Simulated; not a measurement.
TiS: the effect of target pressure

TiS:

```
Ti S
1.0
     3.26717    0.00000    0.00000
    -1.63359    2.82945    0.00000
     0.00000    0.00000    3.21706
Ti S
1 1
Cartesian
  1.6336 0.9432 0.0000
  0.0000 0.0000 1.6085
```

The cell comes from a database or a generator and needn't be the stable form of this composition.

Alike in all runs:

- Program: an electronic-structure code
- Task: relaxation of cell and atoms
- Functional: PBEsol
- Potentials or basis: built-in PAW
- Cutoff: 420 eV (not typed: the program's choice for these potentials)
- k mesh: 9 × 9 × 8
- Occupations: fermi-dirac, width 0.05 eV
- Spin: no spin polarisation

Each run relaxes the cell or the atoms first.

| target pressure | target pressure | relaxed volume (Å³/atom) |
| --- | --- | --- |
| 10 GPa | 10 GPa | ? |
| 20 GPa | 20 GPa | 12.90 |
| 30 GPa | 30 GPa | 12.40 |
| 0 GPa | - | 14.31 |
| 2 GPa | 2 GPa | 14.14 |
| 5 GPa | 5 GPa | 13.89 |

Problem. What does the run with target pressure 10 GPa give?

Solution. Relaxed volume 13.52 Å³/atom.

Worked out: In Murnaghan's law V^(-B') rises as a straight line in P. The other rows fit best with B' = 3.8, V0 = 14.31 Å³/atom and B0 = 157 GPa, which gives 13.52 Å³/atom at 10 GPa, against the run's 13.52.

Caveats: the plane-wave basis is chosen anew once the cell has moved, so the energies of steps on either side of that aren't comparable; the PAW data sets come from PBE, with cores solved anew for the run's functional, which leaves a small shift of forces and pressure; the volume moved by over 15 % (some runs).

Timing: 6 timed runs behind this (PBEsol cell relaxation; inputs of 2 atoms) took 5.5 to 6.9 s of wall time each (median 5.9 s), on 2 threads of Arm Neoverse V2. Launch command: `dft run input.yaml --threads 2 --pin off --max-ram 5632MiB --backend cpu --events-out ev --progress --plain --runs-dir out`. The hosts were shared with other jobs. The program was a development build.
